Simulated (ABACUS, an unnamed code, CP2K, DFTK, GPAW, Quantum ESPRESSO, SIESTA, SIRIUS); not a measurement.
# SiC: band gap by level of theory

Symmetry: F-43m, No. 216, cubic system. The conventional cell has a = 4.358 Å, b = 4.358 Å, c = 4.358 Å, α = 90.00°, β = 90.00°, γ = 90.00°. Si (site symmetry -43m) is surrounded by 4 C at 1.89 Å. Around C (site symmetry -43m) lie 4 Si at 1.89 Å.

| rung | level | program and potentials | cutoff (eV) | k mesh | task | core time | chip | band gap (eV) | notes |
| --- | --- | --- | --- | --- | --- | --- | --- | --- | --- |
| GGA | PBE | unnamed code, all-electron LAPW, scalar-relativistic | - | 4 × 4 × 4 | single point | 3 s | Intel Xeon Platinum 8375C Ice Lake | 1.31 | coarse mesh |
| GGA | PBE | Quantum ESPRESSO, SG15 PBE 1.2 | 1197 | 4 × 4 × 4 | single point | - | Arm Neoverse V1 | 1.34 | coarse mesh |
| GGA | PBE | unnamed code, all-electron LAPW, scalar-relativistic | - | 6 × 6 × 6 | single point | 5.9 s | Intel Xeon Skylake/Cascade Lake | 1.35 | - |
| GGA | PBEsol | ABACUS, PseudoDojo NC SR 0.4.1 PBEsol standard, plane waves | 1116 | 10 × 10 × 10 | single point | - | AMD EPYC 9R45 Zen 5 | 1.24 | - |
| GGA | PBEsol | unnamed code, PAW datasets made for the crystal | 340 | 8 × 8 × 8 | single point | 9.4 s | AMD EPYC Zen 3 | 1.24 | - |
| GGA | PBE | unnamed code, PAW datasets made for the crystal | 340 | 10 × 10 × 10 | electric field gradients | 12 s | Intel Xeon Skylake/Cascade Lake | 1.36 | - |
| GGA | PBEsol | unnamed code, all-electron LAPW, scalar-relativistic | - | 10 × 10 × 10 | band structure | 20 s | Intel Xeon Skylake/Cascade Lake | 1.24 | - |
| GGA | PBEint | GPAW, PAW data sets generated for this functional | 800 | 10 × 10 × 10 | band structure | - | Intel Xeon Platinum 8488C Sapphire Rapids | 1.21 | - |
| GGA | PBEsol | unnamed code, PAW datasets made for the crystal | 340 | 10 × 10 × 10 | band structure | 22 s | Intel Xeon Skylake/Cascade Lake | 1.24 | - |
| LDA | LDA | GPAW, PAW data sets generated for this functional | 800 | 10 × 10 × 10 | band structure | - | Intel Xeon Platinum 8488C Sapphire Rapids | 1.31 | - |
| GGA | PBE | Quantum ESPRESSO, PseudoDojo 0.4.1 SR PBE standard | 1116 | 10 × 10 × 10 | band structure | - | Arm Neoverse V1 | 1.36 | - |
| GGA | PBEsol | SIRIUS, all-electron FP-LAPW, apw+lo standard | - | 10 × 10 × 10 | single point | - | Intel Xeon 6975P-C Granite Rapids | 1.24 | - |
| non-local van der Waals functional | C09-vdW | GPAW, GPAW PAW data sets (gpaw-data 1.2.1) | 800 | 10 × 10 × 10 | band structure | - | Intel Xeon Platinum 8488C Sapphire Rapids | 1.33 | potentials made for PBE |
| GGA | PBE | CP2K, POTENTIAL_UZH Si GTH-PBE-q4, C GTH-PBE-q4; TZVP-MOLOPT-PBE-GTH basis | - | 10 × 10 × 10 | single point | - | Arm Neoverse V2 | 1.55 | atomic basis |
| GGA | PBE | SIESTA, files PseudoDojo sr-pbe-0.4.1-standard, DZP (energy shift 0.003 Ry) | - | 10 × 10 × 10 | optical spectrum | - | Arm Neoverse V1 | 1.35 | atomic basis |
| GGA | PBEsol | DFTK, PseudoDojo SR PBEsol 0.4.1 standard (PBEsol) | 1116 | 10 × 10 × 10 | single point | - | Intel Xeon 6975P-C Granite Rapids | 1.24 | - |
| meta-GGA | TPSS | GPAW, GPAW PAW data sets (gpaw-data 1.2.1) | 800 | 10 × 10 × 10 | band structure | - | Intel Xeon Platinum 8488C Sapphire Rapids | 1.32 | potentials made for PBE |
| GGA | PBEsol | DFTK, cp2k.nc.sr.pbe.v0_1.largecore.gth (PBE, GTH) | 1578 | 10 × 10 × 10 | band structure | - | Intel Xeon Skylake/Cascade Lake | 1.22 | potentials made for PBE |

Times are single runs on shared hosts and different chips, so they are rough; meshes, cutoffs and the tasks' sizes weigh on the time. All rows: no spin polarisation. Gaps are the least found on the k mesh or the band path, and a mesh can miss the band edges. The cell comes from a database and isn't always the measured one. Meshes differ between rows, which moves values too. All levels ran on this one cell, unrelaxed unless noted. Meshes are those of the run's cell of 2 atoms unless a note names another. Misses use the values as printed. Runs on faulty files, with rough fits or with known faults for this quantity aren't shown. No row holds spin-orbit coupling.

Measured: 2.42 eV (a printed reference work).

**Question.** Which of the timed runs without a coarse mesh or an atomic basis is the cheapest that comes within 0.3 eV of the measured band gap?

**Answer.** None of them does; the nearest misses by -1.06 eV. LDA and GGA gaps fall short mostly because these functionals lack the derivative discontinuity; the runs are for a static lattice, while measurements hold temperature and zero-point motion.

Quantum ESPRESSO was version 7.5.
